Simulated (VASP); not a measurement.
# Settings for BeSe: self-consistent run

BeSe, P1 (no. 1), 2 atoms in the cell. PBE; PAW potentials Se, Be (PBE set). VASP 6.6.1. The atoms are moved at random off their ideal places.

Wanted: energy within 1 meV/atom; forces within 0.005 eV/Å; pressure within 0.1 GPa.

POSCAR:
```
BeSe
1.0
    0.0000000000      2.5350000000      2.5350000000
    2.5350000000      0.0000000000      2.5350000000
    2.5350000000      2.5350000000      0.0000000000
Se Be
1 1
Direct
    0.7491290000      0.7473750000      0.7533360000
    0.0054620000     -0.0002600000     -0.0081720000
```

## FFT grids and symmetry tolerance typed by hand

| FFT grids and symmetry tolerance typed by hand | Energy less reference (meV/atom) | Forces, largest deviation (eV/Å) | Pressure (GPa) | SCF iterations | Time (s) |
|---|---|---|---|---|---|
| default | 0.0 | 0.0000 | 5.61 | 13 | 14 |
| NGX, NGY, NGZ = 32, 32, 32 | 0.0 | 0.0000 | 5.61 | 13 | 30 |
| NGX, NGY, NGZ = 20, 20, 20 | 0.0 | 0.0000 | 5.61 | 13 | 13 |
| NGX, NGY, NGZ = 16, 16, 16 | 0.0 | 0.0001 | 5.61 | 13 | 6.8 |
| NGX, NGY, NGZ = 14, 14, 14 | 0.0 | 0.0001 | 5.62 | 13 | 5.9 |
| NGXF, NGYF, NGZF = 36, 36, 36 | 0.0 | 0.0001 | 5.61 | 13 | 14 |
| NGXF, NGYF, NGZF = 72, 72, 72 | 0.0 | 0.0000 | 5.61 | 13 | 15 |
| SYMPREC = 0.001 | 0.0 | 0.0056 | 5.61 | 13 | 8.1 |
| SYMPREC = 1e-08 | 0.0 | 0.0000 | 5.61 | 13 | 15 |
| EWALD_CUTOFF = 2.0 | -407.2 | 0.0484 | -0.70 | 13 | 13 |
| EWALD_CUTOFF = 8.0 | 0.0 | 0.0000 | 5.61 | 13 | 13 |

Chosen: default; NGX, NGY, NGZ = 14, 14, 14 would be accurate enough too and is faster here.

## The input

INCAR:
```
ALGO = Normal ; EDIFF = 1E-7
ENCUT = 400 ; ISIF = 2
ISMEAR = 0 ; LASPH = T
LCHARG = F ; LREAL = F
LWAVE = F ; NELM = 100
PREC = Accurate ; SIGMA = 0.02
```

KPOINTS:
```
k-points
0
Gamma
  8 8 8
```

Commands:
```
cat potpaw_PBE.64/Se/POTCAR potpaw_PBE.64/Be/POTCAR > POTCAR
mpirun -np 1 vasp_std > vasp.out
```

The chosen input took VASP 6.6.1 14 s on 1 core (Intel Xeon 6975P-C (Granite Rapids)), a shared host.

## An input that fails: an FFT grid typed too coarse

It runs to its end, but against the unchanged starting input it is off by 12.7 meV/atom in the energy, 0.0042 eV/Å in the forces, 1.06 GPa in the pressure.

Changes against the starting input:
```
+ NGX = 10
+ NGY = 10
+ NGZ = 10
```
